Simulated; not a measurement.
# AsRu (Pnma): further runs

One crystal, AsRu, is run at these levels: PBEsol, PBEsol+U; tasks: band structure.

Program: an electronic-structure code. These are calculated values, not measurements. Logs are shortened: lines on timing, memory, paths and dates and some standing lists are left out, and cuts for length are marked.

### Step 1. The crystal as given

The structure is orthorhombic, space group Pnma (No. 62). Conventional cell: a = 5.732 Å, b = 3.343 Å, c = 6.369 Å, α = 90.00°, β = 90.00°, γ = 90.00°. Ru (site symmetry m) is surrounded by 6 As at 2.44 to 2.60 Å. As (site symmetry m) has 6 Ru at 2.44 to 2.60 Å as nearest neighbours.

The cell is a database's computed one.

### Step 2. Band structure, PBEsol

Contents of input.yaml:

```yaml
crystal:
  lattice:
    - [5.7315034, 0.0, 0.0]
    - [0.0, 3.34277818, 0.0]
    - [0.0, 0.0, 6.36869092]
  atoms:
    - { symbol: Ru, position: [0.00542911, 0.75, 0.20446356] }
    - { symbol: Ru, position: [0.99457089, 0.25, 0.79553644] }
    - { symbol: Ru, position: [0.50542911, 0.75, 0.29553644] }
    - { symbol: Ru, position: [0.49457089, 0.25, 0.70446356] }
    - { symbol: As, position: [0.80377985, 0.75, 0.56990481] }
    - { symbol: As, position: [0.19622015, 0.25, 0.43009519] }
    - { symbol: As, position: [0.30377985, 0.75, 0.93009519] }
    - { symbol: As, position: [0.69622015, 0.25, 0.06990481] }
hamiltonian:
  xc: pbesol
  pseudopotentials: { kind: paw }
kpoints:
  mp_grid: { grid: [5, 8, 4] }
  band_path:
    path:
      - [[0.0, 0.0, 0.0], [0.0, -0.5, 0.0], [-0.5, -0.5, 0.0], [-0.5, 0.0, 0.0], [0.0, 0.0, 0.0], [0.0, 0.0, -0.5], [0.0, -0.5, -0.5], [-0.5, -0.5, -0.5], [-0.5, 0.0, -0.5], [0.0, 0.0, -0.5]]
      - [[-0.5, 0.0, 0.0], [-0.5, 0.0, -0.5]]
      - [[0.0, -0.5, -0.5], [0.0, -0.5, 0.0]]
      - [[-0.5, -0.5, 0.0], [-0.5, -0.5, -0.5]]
    npoints: 10
scf:
  occupations: { method: fermi_dirac, width: 0.05 }
  n_extra_bands: 20
output:
  forces: true
  stress: true
  eigenvalues: true
  fatbands: true
```

Potentials or basis: built-in PAW.

Run with:

```console
dft run input.yaml --threads 4 --pin off --max-ram 11264MiB --backend cpu --events-out ev --progress --plain --runs-dir out
```

Standard output:

```text
Warning: RAYON_NUM_THREADS=4 ignored (pool sized by the plan → 4); use --threads N
scf.n_extra_bands = 20 over 62 filled bands (N_el = 124.0): the run solves 82 bands
Engine: dft, aarch64-unknown-linux-gnu
Pseudopotentials: kind: paw
Pseudopotential: Ru, paw, valence charge 16, recommended cutoff 420 eV (normal), Ru.paw
Pseudopotential: As, paw, valence charge 15, recommended cutoff 420 eV (normal), As.paw
Functional definition: PBEsol
  exchange = pbesol_x
  correlation = pbesol_c
Crystal: 8 atoms, lattice volume = 122.019 Å³
Basis set: ecut = 420 eV, 2401 PW (Γ), exchange–correlation on 80×48×90 points (8 copies of the dense FFT grid, shifted against one another)
Bands: 82, of which v1, the nominal top of the filled ones, is band 62 counted from 1 (61 counted from 0)
Symmetry: 8 space group operations
Space group: Pnma (ITA 62), of the structure as read, at distance tolerance 5.0e-5 Å
k-points: 45 of 160
Non-local potential: Ru, projectors of the file, l = 0: 3, l = 1: 2, l = 2: 2, l = 3: 1
Non-local potential: As, projectors of the file, l = 0: 2, l = 1: 2, l = 2: 3, l = 3: 1
PAW form: soft (Blöchl's): semilocal exchange-correlation on the pseudo side does not see the compensation charge
PAW frozen core: Ru, regenerated for the run's functional, and the local potential with it (the file was generated under x = pbe(κ = 0.804, μ = 0.2195149727645171), c = pbe(β = 0.06672455060314922))
PAW frozen core: As, regenerated for the run's functional, and the local potential with it (the file was generated under x = pbe(κ = 0.804, μ = 0.2195149727645171), c = pbe(β = 0.06672455060314922))
PAW one-centre angular grid: Ru, 590 points (default); XC on 64 Gauss nodes
PAW one-centre angular grid: As, 590 points (default); XC on 64 Gauss nodes
Initial density: superposition of atomic densities (neutral atoms: chi_scale 0, normalization atom), corrected by the library's trained network
Initial wavefunctions: pseudopotential atomic-orbital guess
Functional: x = pbesol(κ = 0.804, μ = 0.12345679012345678), c = pbesol(β = 0.046)
SCF iter   1: F=—  HF=-42520.300556 eV  |F-HF|=—  |Δ(HF+E_count)|=         —  Δρ=6.76e-3  dr2=2.80e-2  ethr=1.77e-3  ⟨swp⟩=5.4  Hψ=13119  notcnv=0  defer=37
preconditioner: auto → Kerker (q_TF=auto, 2.736 Å⁻¹)  [metal: Δε(μ)=0.012 eV  Ē_g=9.927 eV  σ=0.050 eV  W_gap=0.06  n_scr=42 (ndim 8)  ℏωp=24.2 eV  f_vac=0.000  D(μ)=6.89/eV (n_scr^D=72)]
SCF iter   2: F=—  HF=-42520.294987 eV  |F-HF|=—  |Δ(HF+E_count)|=   5.57e-3  Δρ=3.31e-3  dr2=7.34e-3  ethr=2.26e-5  ⟨swp⟩=2.9  Hψ=7425  notcnv=0  defer=317
SCF iter   3: F=—  HF=-42520.293459 eV  |F-HF|=—  |Δ(HF+E_count)|=   1.53e-3  Δρ=8.04e-4  dr2=8.91e-4  ethr=5.92e-6  ⟨swp⟩=2.2  Hψ=4662  notcnv=0  defer=317
SCF iter   4: F=—  HF=-42520.293292 eV  |F-HF|=—  |Δ(HF+E_count)|=   1.67e-4  Δρ=3.39e-4  dr2=2.06e-4  ethr=7.18e-7  ⟨swp⟩=2.0  Hψ=4708  notcnv=0  defer=317
SCF iter   5: F=—  HF=-42520.293243 eV  |F-HF|=—  |Δ(HF+E_count)|=   4.97e-5  Δρ=7.79e-5  dr2=6.23e-6  ethr=1.66e-7  ⟨swp⟩=2.0  Hψ=4282  notcnv=0  defer=317
SCF iter   6: F=—  HF=-42520.293288 eV  |F-HF|=—  |Δ(HF+E_count)|=   4.56e-5  Δρ=1.82e-5  dr2=4.58e-7  ethr=5.03e-9  ⟨swp⟩=2.4  Hψ=5584  notcnv=0  defer=317
SCF iter   7: F=-42520.293288 eV  HF=-42520.293288 eV  |F-HF|=5.94e-9  |Δ(HF+E_count)|=   2.56e-9  Δρ=5.29e-6  dr2=3.46e-8  ethr=8.06e-11  ⟨swp⟩=8.6  Hψ=16554  notcnv=0
SCF 1 converged in 7 iterations: F = -42520.293288 eV  dr2 = 3.46e-8
NSCF: frozen V_eff on 124 k-points
SCF converged after 7 iterations
Free energy (F): -42520.293288 eV
Harris-Foulkes:  -42520.293288 eV  (|F-HF|=5.94e-9)
Internal energy: -42520.239440 eV  (E = F + TS)
E sigma→0 (E₀):  -42520.266364 eV
Entropy (-TS):   -0.053849 eV (-6.731 meV/atom)
Fermi energy:    18.207603 eV
--- Per-component energies (eV) ---
  E_band       = -1022.288210
  E_kinetic    = 2485.969664
  E_local      = -11126.757924  (includes V_loc(G=0)·N_el)
  E_nonlocal   = -1276.579516
  E_hartree    = 5078.322917
  E_xc         = -1075.672258
  E_vxc        = -1276.236251  (∫ρ·V_xc dr)
  E_paw        = -20782.856584  (= ΣΔE_a)
  E_vpaw       = 14.672166  (= ΣTr[D̂ρ^β])
  E_aug_tail   = -0.000756  (compensation charges beyond the density's cutoff)
  E_ewald      = -15827.543882
  E_core_change = 4.878899  (= ΣΔE_core)
  E_smearing   = -0.053849  (= −TS)
  E_closure    = 0.000000  (closes the sum)
  Σ components = -42520.293288   (vs F -42520.293288, Δ=0.00e0)
--- Forces (eV/Å), atoms counted from 1 ---
  atom   1  Ru    -0.09661018    -0.00000000    -0.10792742
  atom   2  Ru     0.09661018     0.00000000     0.10792742
  atom   3  Ru    -0.09661018     0.00000000     0.10792742
  atom   4  Ru     0.09661018    -0.00000000    -0.10792742
  atom   5  As    -0.04592874    -0.00000000    -0.01607411
  atom   6  As     0.04592874     0.00000000     0.01607411
  atom   7  As    -0.04592874     0.00000000     0.01607411
  atom   8  As     0.04592874    -0.00000000    -0.01607411
  max |Σ_I F_I| component: 1.39e-17 eV/Å
--- Stress (GPa, compression-positive) ---
       -4.831885       0.000000       0.000000
        0.000000      -4.031563       0.000000
        0.000000       0.000000      -3.463231
  P = ⅓ Tr σ = -4.1089 GPa (-41.089 kbar)
--- Band table (eV; the first three rows and the last of 45) ---
  k-point 0: bands = ["-54.1813", "-54.1711", "-54.1595", "-54.1497", "-24.4673", "-24.4512", "-24.2754", "-24.2679", "-24.2297", "-24.2199", "-24.2059", "-24.1995", "-24.1866", "-24.1726", "-24.1722", "-24.1502", "-18.0111", "-18.0097", "-18.0020", "-18.0001", "-17.9970", "-17.9956", "-17.9847", "-17.9843", "-17.9540", "-17.9458", "-17.9457", "-17.9442", "-17.9429", "-17.9418", "-17.9415", "-17.9400", "-17.9359", "-17.9330", "-17.9282", "-17.9269", "3.9992", "5.8500", "6.6185", "7.2050", "11.1465", "11.3229", "13.1837", "13.2401", "13.7898", "13.8033", "13.8702", "14.0958", "14.3050", "14.8760", "15.5961", "15.8379", "16.0454", "16.0802", "16.2638", "16.3240", "16.7425", "17.0749", "17.3185", "17.3689", "17.5282", "17.8083", "17.9066", "18.9789", "19.4358", "20.4055", "20.6335", "20.8066", "20.8347", "22.4629", "23.2047", "23.6560", "24.0731", "24.3193", "24.3776", "26.1237", "26.5938", "27.5140", "27.7391", "27.7663", "27.9759", "29.1829"]
  k-point 1: bands = ["-54.1802", "-54.1733", "-54.1573", "-54.1508", "-24.4650", "-24.4536", "-24.2725", "-24.2672", "-24.2277", "-24.2168", "-24.2136", "-24.1945", "-24.1912", "-24.1747", "-24.1681", "-24.1535", "-18.0108", "-18.0098", "-18.0017", "-18.0003", "-17.9967", "-17.9958", "-17.9847", "-17.9844", "-17.9530", "-17.9475", "-17.9454", "-17.9441", "-17.9429", "-17.9424", "-17.9409", "-17.9401", "-17.9356", "-17.9336", "-17.9279", "-17.9270", "4.1980", "5.4406", "6.7836", "7.1470", "11.0063", "12.2648", "12.5389", "13.2616", "13.6022", "13.9234", "14.1031", "14.1417", "14.4233", "14.8544", "15.1587", "15.7635", "15.9006", "15.9238", "16.3810", "16.3842", "16.7299", "16.8130", "16.8160", "17.4281", "17.5362", "17.7274", "18.7957", "19.0067", "19.7018", "20.1672", "20.4387", "20.7561", "21.4329", "22.5674", "22.5812", "23.7622", "24.2799", "24.8638", "25.1672", "26.0311", "26.8902", "27.0845", "27.2942", "27.4350", "28.1650", "28.9544"]
  k-point 2: bands = ["-54.1772", "-54.1772", "-54.1536", "-54.1536", "-24.4593", "-24.4593", "-24.2680", "-24.2680", "-24.2220", "-24.2220", "-24.2076", "-24.2076", "-24.1816", "-24.1816", "-24.1607", "-24.1607", "-18.0102", "-18.0102", "-18.0010", "-18.0010", "-17.9962", "-17.9962", "-17.9846", "-17.9846", "-17.9504", "-17.9504", "-17.9446", "-17.9446", "-17.9428", "-17.9428", "-17.9404", "-17.9404", "-17.9347", "-17.9347", "-17.9273", "-17.9273", "4.7412", "4.7412", "6.9942", "6.9942", "11.5612", "11.5612", "13.2884", "13.2884", "13.8181", "13.8181", "14.1318", "14.1318", "14.4089", "14.4089", "15.2849", "15.2849", "15.8000", "15.8000", "16.2620", "16.2620", "16.7388", "16.7388", "17.0521", "17.0521", "17.6066", "17.6066", "19.6089", "19.6089", "20.0015", "20.0015", "20.0520", "20.0520", "22.3544", "22.3544", "23.0757", "23.0757", "25.1859", "25.1859", "25.3792", "25.3792", "26.7633", "26.7633", "28.0587", "28.0587", "28.0821", "28.0821"]
  k-point 44: bands = ["-54.1653", "-54.1653", "-54.1587", "-54.1587", "-24.3731", "-24.3731", "-24.3078", "-24.3078", "-24.2844", "-24.2844", "-24.2677", "-24.2677", "-24.1899", "-24.1899", "-24.1809", "-24.1809", "-18.0045", "-18.0045", "-18.0042", "-18.0042", "-17.9875", "-17.9875", "-17.9872", "-17.9872", "-17.9474", "-17.9474", "-17.9468", "-17.9468", "-17.9422", "-17.9422", "-17.9414", "-17.9414", "-17.9262", "-17.9262", "-17.9259", "-17.9259", "6.6322", "6.6322", "6.7989", "6.7989", "11.4168", "11.4168", "11.9159", "11.9159", "13.6994", "13.6994", "14.0881", "14.0881", "14.3605", "14.3605", "14.3885", "14.3885", "15.8258", "15.8258", "16.2310", "16.2310", "17.2458", "17.2458", "17.4289", "17.4289", "18.1854", "18.1854", "18.2145", "18.2145", "20.2131", "20.2131", "20.8804", "20.8804", "21.6511", "21.6511", "21.8981", "21.8981", "23.1062", "23.1062", "24.1391", "24.1391", "26.5644", "26.5644", "26.8312", "26.8312", "29.1567", "29.1567"]
```

It took 25 s on 4 threads of Arm Neoverse V1, shared host; peak memory 0.89 GiB.

Results:

- Free energy: -42520.2933 eV
- Pressure: -4.1 GPa
- Largest force: 0.145 eV/Å
- Band gap on the k mesh: none (metal or under the smearing width)

Forces in eV/Å, atoms in the order of the input:
```
Ru  -0.097  0.000 -0.108
Ru   0.097  0.000  0.108
Ru  -0.097  0.000  0.108
Ru   0.097  0.000 -0.108
As  -0.046  0.000 -0.016
As   0.046  0.000  0.016
As  -0.046  0.000  0.016
As   0.046  0.000 -0.016
```

Levels at the corners of the path, in eV from the Fermi level:
```csv
point,band 59,band 60,band 61,band 62,band 63,band 64,band 65,band 66
Γ,-0.89,-0.84,-0.68,-0.40,-0.30,0.77,1.23,2.20
X,-0.82,-0.82,-0.12,-0.12,0.17,0.17,1.41,1.41
S,-0.43,-0.43,0.01,0.01,0.01,0.01,1.49,1.49
Y,-0.76,-0.76,-0.65,-0.65,0.42,0.42,2.32,2.32
Γ,-0.89,-0.84,-0.68,-0.40,-0.30,0.77,1.23,2.20
Z,-1.16,-1.16,-0.60,-0.60,1.40,1.40,1.79,1.79
U,-0.89,-0.89,-0.03,-0.03,0.00,0.00,1.28,1.28
R,-0.85,-0.85,-0.01,-0.01,-0.01,-0.01,2.44,2.44
T,-1.07,-1.07,-0.40,-0.40,1.31,1.31,1.38,1.38
Z,-1.16,-1.16,-0.60,-0.60,1.40,1.40,1.79,1.79
Y,-0.76,-0.76,-0.65,-0.65,0.42,0.42,2.32,2.32
T,-1.07,-1.07,-0.40,-0.40,1.31,1.31,1.38,1.38
U,-0.89,-0.89,-0.03,-0.03,0.00,0.00,1.28,1.28
X,-0.82,-0.82,-0.12,-0.12,0.17,0.17,1.41,1.41
S,-0.43,-0.43,0.01,0.01,0.01,0.01,1.49,1.49
R,-0.85,-0.85,-0.01,-0.01,-0.01,-0.01,2.44,2.44
```

Caveat: the PAW data sets come from PBE, with cores solved anew for the run's functional, which leaves a small shift of forces and pressure.

[end of part 1 of 2]
